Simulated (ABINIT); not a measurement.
The system is YSb.

```
Sb Y
1.0
     0.00000    3.09500    3.09500
     3.09500    0.00000    3.09500
     3.09500    3.09500    0.00000
Sb Y
1 1
Direct
  0.00000 0.00000 0.00000
  0.50000 0.50000 0.50000
```

Base run:

```yaml
Program: ABINIT 10.8.3 (patched build)
Functional: PBE
Potentials_or_basis: PseudoDojo NC SR PBE v0.4.1 standard
Cutoff: 1088 eV
k_mesh: 8 × 8 × 8
Occupations: fermi-dirac, width 0.05 eV
Spin: no spin polarisation
```

Its results: band gap on the k mesh none (metal or under the smearing width); pressure 0.4 GPa.

Q: The run is repeated on the same cell with these changes: functional from PBE to LDA; potentials or basis from PseudoDojo NC SR PBE v0.4.1 standard to PseudoDojo NC SR LDA v0.4.1 standard; cutoff from 1088 eV to 1143 eV. What comes out?

A: Band gap on the k mesh none (metal or under the smearing width); pressure -3.9 GPa.

Caveats: spin-orbit coupling is left out, which moves the levels of the heavy elements.

Wall-clock times with 2 atoms in the input: PBE band structure, 7 min; LDA band structure, 8.1 min. They ran on one thread of Arm Neoverse V1. Launch command: `abinit run.abi > log 2>&1`. The times give a sense of scale, and aren't a controlled comparison. The hosts were shared with other jobs, which can slow a run.
